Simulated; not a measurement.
# Migration of O in AlN

These are results of DFT PBE, scalar-relativistic, plane waves, PAW, not measurements. (420 eV cutoff, 2×2×2 k-mesh, Gaussian smearing of 0.02 eV, no spin polarisation)

In a supercell of 32 host sites, interstitial O hops to an equivalent place, moving 1.04 Å between the relaxed ends. Climbing-image nudged elastic band at fixed cell with images 0 (start) to 4 (end), the path measured over all atoms, converged to 0.05 eV/Å; the order of the saddle wasn't checked, and the small cell leaves errors of about a tenth of an eV.

Start:

```yaml
crystal:
  lattice:
    - [3.13021, -5.42168, 0.00000]
    - [-6.26042, 0.00000, 0.00000]
    - [0.00000, 0.00000, -10.03609]
  atoms:
    - { symbol: Al, position: [0.33798, 0.16211, 0.26255] }
    - { symbol: Al, position: [0.33343, 0.16655, 0.74610] }
    - { symbol: Al, position: [0.82687, 0.16540, 0.25659] }
    - { symbol: Al, position: [0.81338, 0.16126, 0.74052] }
    - { symbol: Al, position: [0.33464, 0.67319, 0.25652] }
    - { symbol: Al, position: [0.33871, 0.68658, 0.74057] }
    - { symbol: Al, position: [0.83271, 0.66734, 0.24850] }
    - { symbol: Al, position: [0.83269, 0.66729, 0.75266] }
    - { symbol: Al, position: [0.17118, 0.32868, 0.04799] }
    - { symbol: Al, position: [0.16672, 0.33319, 0.50330] }
    - { symbol: Al, position: [0.66364, 0.33092, 0.00251] }
    - { symbol: Al, position: [0.66790, 0.33783, 0.49993] }
    - { symbol: Al, position: [0.16911, 0.83634, 0.00250] }
    - { symbol: Al, position: [0.16212, 0.83203, 0.49993] }
    - { symbol: Al, position: [0.66486, 0.83513, 0.00200] }
    - { symbol: Al, position: [0.66715, 0.83267, 0.49767] }
    - { symbol: N, position: [0.34372, 0.15632, 0.07836] }
    - { symbol: N, position: [0.33582, 0.16409, 0.55395] }
    - { symbol: N, position: [0.82894, 0.16567, 0.06663] }
    - { symbol: N, position: [0.82705, 0.16459, 0.55178] }
    - { symbol: N, position: [0.33432, 0.67098, 0.06658] }
    - { symbol: N, position: [0.33526, 0.67281, 0.55184] }
    - { symbol: N, position: [0.83255, 0.66750, 0.05767] }
    - { symbol: N, position: [0.83175, 0.66816, 0.56236] }
    - { symbol: N, position: [0.16661, 0.33345, 0.30749] }
    - { symbol: N, position: [0.15205, 0.34794, 0.75748] }
    - { symbol: N, position: [0.67112, 0.34010, 0.31305] }
    - { symbol: N, position: [0.66446, 0.33266, 0.80900] }
    - { symbol: N, position: [0.15997, 0.82893, 0.31302] }
    - { symbol: N, position: [0.16735, 0.83556, 0.80902] }
    - { symbol: N, position: [0.66757, 0.83243, 0.30975] }
    - { symbol: N, position: [0.66396, 0.83604, 0.80948] }
    - { symbol: O, position: [0.22193, 0.27793, 0.88327] }
```

Atom 33 jumps to (-1.565, -0.304, -8.865) Å.

**Question.** Give the energy along the band and the structure at its top.

**Answer.**
```
image path (Å) E − E(0) (eV) O x (Å) O y (Å) O z (Å) force on O (eV/Å)
    0      0.00          0.000   -1.045   -1.203   -8.865               0.01
    1      0.35          0.100   -0.988   -0.904   -8.825               0.49
    2      0.70          0.248   -1.070   -0.618   -8.791               0.01
    3      1.05          0.100   -1.277   -0.404   -8.825               0.49
    4      1.39          0.000   -1.565   -0.304   -8.865               0.01
```

Barrier 0.25 eV. Image 2:
```yaml
crystal:
  lattice:
    - [3.13021, -5.42168, 0.00000]
    - [-6.26042, 0.00000, 0.00000]
    - [0.00000, 0.00000, -10.03609]
  atoms:
    - { symbol: Al, position: [0.33763, 0.16406, 0.26062] }
    - { symbol: Al, position: [0.33757, 0.17100, 0.74519] }
    - { symbol: Al, position: [0.82643, 0.16406, 0.26062] }
    - { symbol: Al, position: [0.83343, 0.17100, 0.74519] }
    - { symbol: Al, position: [0.33533, 0.67065, 0.25584] }
    - { symbol: Al, position: [0.35108, 0.70216, 0.74108] }
    - { symbol: Al, position: [0.83372, 0.66743, 0.24924] }
    - { symbol: Al, position: [0.83502, 0.67005, 0.75323] }
    - { symbol: Al, position: [0.16425, 0.32849, 0.04360] }
    - { symbol: Al, position: [0.16520, 0.33040, 0.50544] }
    - { symbol: Al, position: [0.66654, 0.33308, 0.00596] }
    - { symbol: Al, position: [0.66726, 0.33452, 0.50064] }
    - { symbol: Al, position: [0.17057, 0.83886, 0.00212] }
    - { symbol: Al, position: [0.16295, 0.82989, 0.49890] }
    - { symbol: Al, position: [0.66829, 0.83886, 0.00212] }
    - { symbol: Al, position: [0.66694, 0.82989, 0.49890] }
    - { symbol: N, position: [0.34097, 0.16352, 0.07374] }
    - { symbol: N, position: [0.33566, 0.16039, 0.55361] }
    - { symbol: N, position: [0.82255, 0.16352, 0.07374] }
    - { symbol: N, position: [0.82473, 0.16039, 0.55361] }
    - { symbol: N, position: [0.33469, 0.66938, 0.06345] }
    - { symbol: N, position: [0.33547, 0.67093, 0.55254] }
    - { symbol: N, position: [0.83519, 0.67037, 0.05839] }
    - { symbol: N, position: [0.83282, 0.66563, 0.56288] }
    - { symbol: N, position: [0.16648, 0.33295, 0.30949] }
    - { symbol: N, position: [0.18346, 0.36691, 0.74716] }
    - { symbol: N, position: [0.66995, 0.33989, 0.31351] }
    - { symbol: N, position: [0.66737, 0.33475, 0.81278] }
    - { symbol: N, position: [0.16270, 0.82970, 0.31105] }
    - { symbol: N, position: [0.17151, 0.84070, 0.80950] }
    - { symbol: N, position: [0.66701, 0.82970, 0.31105] }
    - { symbol: N, position: [0.66919, 0.84070, 0.80950] }
    - { symbol: O, position: [0.11392, 0.22783, 0.87591] }
```

Cost: 1 run of about 5.2 core-minutes, on Arm Neoverse V2 (shared hosts).